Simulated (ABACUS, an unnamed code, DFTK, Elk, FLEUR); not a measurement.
**Equation of state of Pb under PBE**

The structure is cubic, space group Fm-3m (No. 225). Conventional cell: a = 4.950 Å, b = 4.950 Å, c = 4.950 Å, α = 90.00°, β = 90.00°, γ = 90.00°. Pb (site symmetry m-3m) has 12 Pb at 3.50 Å as nearest neighbours.

The cell was scaled at fixed shape and fractions and run with DFTK, PseudoDojo SR PBE 0.4.1 standard (PBE), cutoff 925 eV; PBE, k mesh 9 × 9 × 9 on the cell of 1 atom, fermi-dirac occupations of 0.05 eV, no spin polarisation, no spin-orbit coupling. Energies are those that the program minimises, any entropy of the smearing included. For a metal such a mesh isn't converged to the digits shown.

```csv
V (Å³/atom),energy over the lowest row (meV/atom)
28.5032,55.80
29.1097,?
29.7161,20.72
30.3226,10.10
30.9290,3.41
31.5355,0.17
32.1419,0.00
```

Task: Fit the third-order Birch-Murnaghan form, give V0, B0 and B′, and predict the energy left open.

Result: With y = (V0/V)^(2/3), E = E0 + (9 V0 B0/16) [(y - 1)³ B′ + (y - 1)² (6 - 4y)]. Least squares through the rows shown give V0 = 31.8718 Å³/atom, E0 = -0.28 meV, B0 = 39.69 GPa (1 eV/Å³ = 160.218 GPa) and B′ = 5.45, with a largest miss of 0.01 meV. At V = 29.1097 the form with these constants gives 35.75 meV; the run gave 35.77 meV an atom. Other set-ups at this level, from all their volumes (Å³/atom, GPa): ABACUS, PseudoDojo NC SR 0.4.1 PBE standard, plane waves: V0 31.868, B0 39.75; the unnamed code, unnamed-code PAW (earlier soft set): V0 31.876, B0 39.72; Elk, all-electron APW+lo, large basis: V0 31.922, B0 38.9; FLEUR, all-electron, FLAPW: V0 31.887, B0 40.35. Measured volume: 30.32 Å³/atom at 298.15 K (COD entry, doi:10.1063/1.1698520), so the fit lies +5.1 % from it. The runs are for a static lattice.

Lead comes out as a soft metal whose equilibrium volume is too large, 31.8718 Å³/atom against the measured 30.32. The softness follows from the bonding: the relativistically stabilised 6s pair takes little part, leaving two 6p electrons per atom to bind twelve neighbours. On so shallow a curve a small error in the binding forces shifts the volume noticeably; the row nearest the measured volume lies only 10.10 meV above the lowest. The all-electron results show the same expansion, so the pseudopotential is not its main source. PBE's tendency to underbind heavy elements is a likely cause, but the missing spin-orbit coupling of the 6p shell may also contribute, and these data can't separate the two. Thermal expansion can't explain the excess, since it enlarges the measured volume and so hides part of the discrepancy. The open energy is recovered almost exactly, but this tests interpolation under compression; with only one row beyond the fitted minimum, the behaviour of expanded lead remains largely untested.

Wall times, where recorded: PBE equation of state in the unnamed code, 4.9 s on one thread. Each time covers all that its run computed. The hosts were shared, and the unnamed code was a development build.
